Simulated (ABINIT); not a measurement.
Wanted: the native input for an ABINIT 10.8.3 (patched build) run.

| Quantity | Value |
| --- | --- |
| Task | single point |
| Functional | PBE |
| Potentials or basis | JTH PAW PBE v2.0 |
| Cutoff | 408 eV |
| k mesh | 7 × 7 × 6 |
| Occupations | fermi-dirac, width 0.05 eV |
| Spin | no spin polarisation |
| Fine-grid cutoff | 816.342 eV |
| Exchange and correlation inside the PAW spheres | full angular mesh (pawxcdev 0, this build's default; the released program takes 1) |

Crystal: SrAlSi.

```
CELL_PARAMETERS angstrom
4.24978 0.00000 0.00000
-2.12489 3.68042 0.00000
0.00000 0.00000 4.77950
ATOMIC_POSITIONS crystal
Sr 0.00176 0.00477 0.98907
Si 0.31594 0.65426 0.50927
Al 0.67301 0.33823 0.50769
```

The cell comes from a database or a generator and needn't be the stable form of this composition.

The cell isn't the ideal one: atoms moved at random, drawn with an rms of 0.05 Å.

The input as run:

run.abi

```
pp_dirpath "./"
pseudos "Sr.GGA_PBE-JTH.xml, Si.GGA_PBE-JTH.xml, Al.GGA_PBE-JTH.xml"

acell 4.2497802178 4.2497802178 4.77949609 Angstrom
rprim
     1.0000000000     0.0000000000     0.0000000000
    -0.5000000000     0.8660254038     0.0000000000
     0.0000000000     0.0000000000     1.0000000000
ntypat 3
znucl 38 14 13
natom 3
typat 1 2 3
xcart
    -0.0050554646     0.0331822160    -0.0986739295
    -0.0898981263     4.5503939136     4.5997315107
     4.0467528333     2.3523624748     4.5854068560
chkprim 0
chksymtnons 0
tolsym 1.0e-6

ecut 15.0
pawecutdg 30.0

kptopt 1
ngkpt 7 7 6
nshiftk 1
shiftk 0.0 0.0 0.0

ixc 11

nband 13
occopt 3
tsmear 0.00183747

nstep 100
tolvrs 1.0e-9

iomode 3
prtwf 0
prtden 0
prteig 0
prtebands 0
enunit 1
```

Potentials or basis: JTH PAW PBE v2.0.

Launch:

```console
$ abinit run.abi > log 2>&1
```

Results of the run:

```
Pressure                                              : 0.5 GPa
Largest force                                         : 0.969 eV/Å
Band gap on the k mesh                                : none (metal or under the smearing width)
Valence electrons inside the program's atomic spheres : Sr 7.31; Si 1.51; Al 0.77
```

Wall time 94 s on 1 thread of Arm Neoverse V1 (shared host), peak memory 0.19 GiB.
